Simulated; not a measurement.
# LuN under changes of volume

One of the cells (13.532 Å³/atom); the others are scaled copies at fixed shape and fractional positions:

```
CELL_PARAMETERS angstrom
0.00000 2.38300 2.38300
2.38300 0.00000 2.38300
2.38300 2.38300 0.00000
ATOMIC_POSITIONS crystal
Lu 0.00000 0.00000 0.00000
N 0.50000 0.50000 0.50000
```

```yaml
Program: an electronic-structure code
Functional: PBEsol
Potentials_or_basis: all-electron LAPW, scalar-relativistic
Cutoff: 332 eV (chosen from the basis error)
Basis_error_allowed: 0.0005 eV/atom
k_mesh: 10 × 10 × 10
Occupations: fermi-dirac, width 0.05 eV
Spin: no spin polarisation
```

```tsv
volume (Å³/atom)	energy over the lowest point (meV/atom)	pressure (GPa)
12.720	3.41	4.0
12.991	0.00	0.0
13.262	3.05	-3.6
13.532	11.95	-6.9
13.803	26.12	-9.8
14.074	?	?
14.344	68.11	-14.9
```

Problem. What does the run at 14.074 Å³/atom give?

Solution. Energy over the lowest point 45.00 meV/atom; pressure -12.5 GPa.

Worked out: A Birch-Murnaghan fit of order 3 (a polynomial in V^(-2/3)) to the other rows has its minimum at 12.99 Å³/atom with B0 = V·E''(V) = 184 GPa and B' = 4.1. It gives 45.03 meV/atom at 14.074 Å³/atom, against the run's 45.00, and -dE/dV = -12.5 GPa, against -12.5.

Energies are extrapolated to zero smearing.

Timing: 7 timed runs behind this (PBEsol single point; inputs of 2 atoms) needed 11 to 13 s of wall time each (median 11 s), on one thread of AMD EPYC 7R43 (Zen 3). Launch command: `dft run input.yaml --threads 1 --pin off --max-ram 3072MiB --backend cpu --events-out ev --progress --plain --runs-dir out`. The hosts were shared, so the times are rough. The program was a development build.
